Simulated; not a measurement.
**Si: strain energy, fitted**

Si, Fd-3m, a = 5.434 Å. The program: PBEsol, PAW, 420 eV, Γ-centred 10×10×8 mesh on 4 atoms, Gaussian smearing 0.02 eV; no spin polarisation. Series: uniaxial strain along a, with b, c and atoms relaxed; x is the strain in per cent. The axes a, b, c are those of the computed cell (3.842, 3.842, 5.434 Å), along [1 1 0], [-1 1 0], [0 0 1] of the cell named above. y is the free energy over the unstrained cell, V0 = 20.055 Å³/atom.

```
x (%) y (meV/atom)
 -6.0         38.49
 -4.0         16.82
 -2.0          4.08
  0.0          0.00
  2.0             ?
  4.0         14.74
  6.0         31.79
```

Fit y = c2 x² + c3 x³ to the other rows, turn c2 into a modulus, and predict the missing energy.

Least squares on the rows shown. y = 0.97784 x² − 0.015573 x³. In eV per unit strain² c2 is 9.778; this is Young's modulus along the axis (E = ½ Y V0 ε²): 2 × 9.778 × 160.2 / (20.055) = 156 GPa. At x = 2.0 the fit asked for gives 3.79 meV/atom. The run gave 3.81 meV/atom, so the fit is 0.02 meV/atom too low, within the rms miss on the fitted rows (0.10 meV/atom).

Where the gap has closed, the smearing of 0.02 eV or less is narrow for a metal on this mesh.

Cost: 11 of the runs behind this (inputs of 4 atoms) took 4.3 s to 2 min of wall time each (median 97 s), on one thread of AMD EPYC 7B13 (Zen 3), where recorded. Of these: PBEsol single point, 4.3 s; PBEsol cell relaxation (6 runs), 97 s to 2 min each. The times give a sense of scale, and aren't a controlled comparison. Some hosts were shared, and the program was a development build.
